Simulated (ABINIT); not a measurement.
TiSi in ABINIT: the effect of functional

TiSi:

```
Ti Si
1.0
     3.79895    0.00000    0.00000
     0.00000    1.80670    2.13948
     0.00000   -1.80670    2.13948
Ti Si
1 1
Direct
  0.00000 0.04484 0.04484
  0.50000 0.55666 0.55666
```

The cell comes from a database or a generator and needn't be the stable form of this composition.

Alike in all runs:

```yaml
Program: ABINIT 10.8.3 (patched build)
Task: band structure
Potentials_or_basis: JTH PAW PBE v2.0
Cutoff: 490 eV
k_mesh: 7 × 10 × 10
Occupations: fermi-dirac, width 0.05 eV
Spin: no spin polarisation
```

```tsv
functional	pressure (GPa)	largest force (eV/Å)
LDA	-7.5	0.03
PBEsol	-4.2	0.04
BLYP	?	?
AM05	-5.0	0.05
```

Q: What does the run with functional BLYP give?

A: Pressure 6.3 GPa; largest force 0.03 eV/Å.

Caveats: the PAW data sets were made with another functional, which shifts forces and pressure a little.

Time and hardware: 4 timed runs behind this (inputs of 2 atoms) needed 4.8 to 5.8 min of wall time each, on one thread of Arm Neoverse V1. The hosts were shared with other jobs, which can slow a run.
